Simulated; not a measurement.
EuN (Fm-3m): the volume from the results

```
CELL_PARAMETERS angstrom
0.00000 2.50700 2.50700
2.50700 0.00000 2.50700
2.50700 2.50700 0.00000
ATOMIC_POSITIONS crystal
Eu 0.00000 0.00000 0.00000
N 0.50000 0.50000 0.50000
```

The reference geometry is a structure as deposited in COD; nothing is relaxed.

Functional, mesh and filling: PBE, 11×11×11 k mesh, Fermi–Dirac smearing of 0.05 eV. PAW means the program on its default frozen-core files. Site moments are integrated in spheres about the atoms. Start moments (μB): Eu1 7.

The cell is scaled evenly, and every run starts from the same moments. Some of the runs:

```
V/V₀  cell moment (μB)  largest site moment (μB)  F − F(V₀) (meV/atom)  pressure (GPa)
 0.7              6.06                      5.84                  1103            97.4
0.94              6.00                      6.09                    37            10.9
1.06              6.00                      6.20                     8            -4.5
```

Problem. Another run of the series gave cell moment (μB) = 6.00, largest site moment (μB) = 6.30, F − F(V₀) (meV/atom) = 139, pressure (GPa) = -13.3. At which V/V₀ was it made?
A. 0.76
B. 1.12
C. 1.2
D. 0.82
E. 0.88

Solution. C. V/V₀ = 1.2.

Problem. Another run of the series gave cell moment (μB) = 6.02, largest site moment (μB) = 5.90, F − F(V₀) (meV/atom) = 629, pressure (GPa) = 64.8. At which V/V₀ was it made?
A. 1.2
B. 0.88
C. 0.82
D. 1.12
E. 0.76

Solution. E. V/V₀ = 0.76.

The whole series:

| V/V₀ | cell moment (μB) | largest site moment (μB) | F − F(V₀) (meV/atom) | pressure (GPa) |
| --- | --- | --- | --- | --- |
| 0.7 | 6.06 | 5.84 | 1103 | 97.4 |
| 0.76 | 6.02 | 5.90 | 629 | 64.8 |
| 0.82 | 6.00 | 5.97 | 321 | 40.7 |
| 0.88 | 6.00 | 6.03 | 135 | 23.3 |
| 0.94 | 6.00 | 6.09 | 37 | 10.9 |
| 1 | 6.00 | 6.15 | 0 | 2.0 |
| 1.06 | 6.00 | 6.20 | 8 | -4.5 |
| 1.12 | 6.00 | 6.24 | 49 | -9.1 |
| 1.2 | 6.00 | 6.30 | 139 | -13.3 |

Without U a semilocal functional puts the f levels too near the Fermi level, which can change moments and the order of magnetic states; site and cell moments are spin moments. Under strong compression frozen cores are worth checking against an all-electron run. Spin–orbit coupling is left out although heavy atoms are present. With open f shells a run can end in a state that isn't the lowest. None of this fixes the real material's magnetic order: only patterns that fit the cell were computed, at zero temperature, with a functional that can overstate moments.

Cost: 9 timed runs behind this (inputs of 2 atoms) needed 2.6 to 3.2 s of wall time each (median 2.8 s), on one thread of AMD EPYC 9B45 (Zen 5). Launch command: `dft run input.yaml --threads 1 --pin off --max-ram 3072MiB --backend cpu --events-out ev --progress --plain --runs-dir out`. The hosts were shared with other jobs. The program was a development build.
